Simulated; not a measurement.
BaAg₂GeS₄: the gap from level to level

A database entry relaxed whole under PBEsol at zero pressure (I-42m, No. 121):

```
Ba Ag Ge S
1.0
    -3.36356    3.36356    4.02509
     3.36356   -3.36356    4.02509
     3.36356    3.36356   -4.02509
Ba Ag Ge S
1 2 1 4
Direct
  0.00000 0.00000 0.00000
  0.75000 0.25000 0.50000
  0.25000 0.75000 0.50000
  0.50000 0.50000 0.00000
  0.53372 0.53372 0.38343
  0.46628 0.84970 0.00000
  0.15030 0.15030 0.61657
  0.84970 0.46628 0.00000
```

Its volume is 22.77 Å³ an atom, -2.5 % against the entry's 23.36, a cell as deposited in COD (1979).

Single points on this cell with plane-wave PAW DFT (hybrids 420 eV; fermi-dirac occupations of width 0.020 eV; no moments): HSE06 on a 4×4×4 Γ-centred mesh; PBE0 on a 4×4×4 Γ-centred mesh. A PBEsol run on the same cell placed the band edges, to judge whether these meshes hold them.

Problem. What does each level give for gap and charges?

Solution. The runs give:

```tsv
level	gap (eV), or kind	pressure (GPa)	Bader charge of Ba (e)	Bader charge of Ag (e)	Bader charge of Ge (e)	Bader charge of S (e)
HSE06	1.65	2.4	+1.52	+0.39	+1.46	-0.94
PBE0	2.32	2.3	+1.53	+0.39	+1.47	-0.94
```

PBE0 keeps its exact exchange at long range, where HSE06 screens it, and its gap is wider by 0.67 eV on their common mesh.

Caveats: the relaxation kept the start's symmetry; HSE06 is read on its mesh and at the zone's corners, PBE0 on its mesh alone; hybrid pressures are good to a few tenths of a GPa; pressure is positive in compression.

Cost: 5 timed runs behind this (inputs of 8 atoms) took 33 s to 3.6 min of wall time each (median 89 s), on 2 threads of AMD EPYC 9R45 (Zen 5). Launch command: `dft run input.yaml --threads 2 --pin off --max-ram 5632MiB --backend cpu --events-out ev --progress --plain --runs-dir out`. The hosts were shared, and the program was a development build.
